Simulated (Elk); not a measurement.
Band table of a virtual crystal with nuclear charges 20.95, 16.00

```
cell (Å)
  0.0000 2.5830 2.5830
  2.5830 0.0000 2.5830
  2.5830 2.5830 0.0000
atom  nuclear charge  fractional position
  1  20.95  0.5000 0.5000 0.5000
  2  16.00  0.0000 0.0000 0.0000
```

The cell is entry 1539525 of the Crystallography Open Database, unrelaxed.

All numbers are PBEsol results (scalar-relativistic) from Elk 11.2.3 (with local patches), with a Γ-centred 11×11×11 k mesh, Fermi–Dirac smearing of 0.054 eV, R·Kmax = 7.5, lmax = 8, sphere radii Z=20.95 2.41, S 2.21 bohr, no spin polarisation. Methods: all-electron APW+lo with Dirac cores.

This run: nuclear charge of Sc moved to 20.95.

Fractional nuclear charges stand for the mean of neighbouring elements (virtual-crystal approximation).

Elk's basis wasn't converged run by run.

Path points, in fractions of the reciprocal vectors: Γ (0.000, 0.000, 0.000), X (0.500, 0.000, 0.500), U (0.625, 0.250, 0.625), K (0.375, 0.375, 0.750), L (0.500, 0.500, 0.500), W (0.500, 0.250, 0.750). The distance column jumps between branches of the path. Levels in eV from the Fermi level; bands 5 to 14, counted from the lowest band of the run. The gap is zero.

```
# k(1/Å) point b5 b6 b7 b8 b9 b10 b11 b12 b13 b14
0.000 Γ -15.55 -2.94 -2.94 -2.94 -0.28 -0.28 -0.28 0.25 0.25 2.61
0.174 - -15.48 -3.55 -3.11 -3.11 -0.41 0.02 0.02 0.29 0.72 3.04
0.348 - -15.26 -4.63 -3.44 -3.44 -0.75 0.41 0.70 0.70 1.37 4.30
0.521 - -14.98 -5.57 -3.74 -3.74 -1.18 0.58 1.47 1.47 1.89 5.98
0.695 - -14.71 -6.17 -3.97 -3.97 -1.60 0.78 2.09 2.09 2.39 6.05
0.869 - -14.52 -6.41 -4.11 -4.11 -1.94 0.97 2.39 2.39 2.86 4.44
1.043 - -14.42 -6.42 -4.18 -4.18 -2.16 1.11 2.46 2.46 3.11 3.41
1.216 X -14.40 -6.38 -4.20 -4.20 -2.23 1.15 2.46 2.46 2.84 3.41
1.360 - -14.37 -6.35 -4.54 -4.27 -1.91 1.33 2.43 2.45 2.81 3.65
1.503 - -14.30 -6.25 -5.21 -4.45 -1.25 1.83 2.31 2.40 2.71 4.28
1.646 U -14.22 -6.09 -5.89 -4.65 -0.46 2.11 2.29 2.54 2.55 5.06
2.391 K -14.22 -6.09 -5.89 -4.65 -0.46 2.11 2.29 2.54 2.55 5.06
2.552 - -14.16 -6.45 -5.83 -4.84 0.52 1.79 2.07 2.28 3.51 5.33
2.714 - -14.21 -6.69 -5.48 -4.91 1.41 1.49 1.73 1.97 4.41 4.79
2.875 - -14.40 -6.55 -5.04 -4.83 0.99 1.31 1.56 2.12 4.45 4.66
3.036 - -14.69 -6.05 -4.60 -4.54 0.58 0.85 1.19 1.81 3.87 4.77
3.197 - -15.01 -5.27 -4.21 -4.00 0.23 0.42 0.79 1.23 2.70 4.67
3.359 - -15.29 -4.32 -3.70 -3.49 -0.05 0.07 0.35 0.76 1.56 3.81
3.520 - -15.49 -3.40 -3.19 -3.09 -0.22 -0.18 -0.06 0.40 0.64 2.95
3.681 Γ -15.55 -2.94 -2.94 -2.94 -0.28 -0.28 -0.28 0.25 0.25 2.61
3.857 - -15.47 -3.45 -3.19 -3.19 -0.14 -0.14 -0.12 0.58 0.58 3.00
4.032 - -15.25 -4.50 -3.72 -3.72 0.11 0.17 0.17 1.41 1.41 3.89
4.208 - -14.91 -5.63 -4.24 -4.24 0.39 0.63 0.63 2.43 2.43 4.53
4.383 - -14.53 -6.62 -4.65 -4.65 0.81 1.17 1.17 3.45 3.45 4.12
4.559 - -14.21 -7.30 -4.91 -4.91 1.42 1.68 1.68 3.19 4.34 4.34
4.734 L -14.09 -7.55 -5.00 -5.00 1.90 1.90 2.15 2.31 4.81 4.81
4.878 - -14.10 -7.47 -5.06 -4.98 1.59 1.87 2.10 2.74 4.52 4.56
5.021 - -14.11 -7.26 -5.21 -4.95 1.28 1.64 2.10 3.24 3.97 4.39
5.164 - -14.14 -6.92 -5.41 -4.94 1.07 1.29 2.19 3.14 3.36 4.98
5.308 - -14.16 -6.50 -5.59 -5.01 0.94 1.01 2.30 2.77 2.82 5.94
5.451 - -14.18 -6.06 -5.72 -5.20 0.88 0.88 2.21 2.46 2.58 6.95
5.594 W -14.19 -5.76 -5.76 -5.41 0.86 0.86 2.03 2.47 2.49 7.17
5.746 - -14.22 -6.04 -5.39 -5.26 -0.09 1.65 1.91 2.47 2.58 5.92
5.898 - -14.30 -6.23 -4.93 -4.86 -1.05 1.66 2.16 2.47 2.72 4.56
6.051 - -14.37 -6.34 -4.45 -4.41 -1.86 1.33 2.40 2.46 2.81 3.69
6.203 X -14.40 -6.38 -4.20 -4.20 -2.23 1.15 2.46 2.46 2.84 3.41
```

Time and hardware: the Elk run behind this (2 atoms in its input) took 13 s of wall time on one thread of Intel Xeon 6975P-C (Granite Rapids). The command was `OMP_NUM_THREADS=1 elk`. The host was shared with other jobs.
